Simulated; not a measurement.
## GaP: the effect of functional

GaP:

```
Ga P
1.0
     0.00000    2.77870    2.77870
     2.77870    0.00000    2.77870
     2.77870    2.77870    0.00000
Ga P
1 1
Cartesian
  0.0000 0.0000 0.0000
  4.1680 4.1680 4.1680
```

The cell isn't the ideal one: volume scaled by 1.06.

Alike in all runs:

| Property | Result |
| --- | --- |
| Program | unnamed code |
| Task | single point |
| Potentials or basis | all-electron LAPW, scalar-relativistic |
| Cutoff | 264 eV (chosen from the basis error) |
| Basis error allowed | 0.001 eV/atom |
| k mesh | 8 × 8 × 8 |
| Occupations | fermi-dirac, width 0.05 eV |
| Spin | no spin polarisation |

```csv
functional,gap on the mesh (eV),pressure (GPa)
LDA,?,?
PBEsol,1.28,-4.8
r2SCAN,1.85,-4.4
```

Q: What does the run with functional LDA give?

A: gap on the mesh 1.13 eV; pressure -6.7 GPa.

A k mesh can miss the band edges.

Wall-clock times with 2 atoms in the input: LDA single point, 11 s; PBEsol single point, 11 s; r2SCAN single point, 14 s. They ran on one thread of Arm Neoverse V1. This isn't a like-for-like benchmark. The hosts were shared, so the times are rough. The program was a development build.
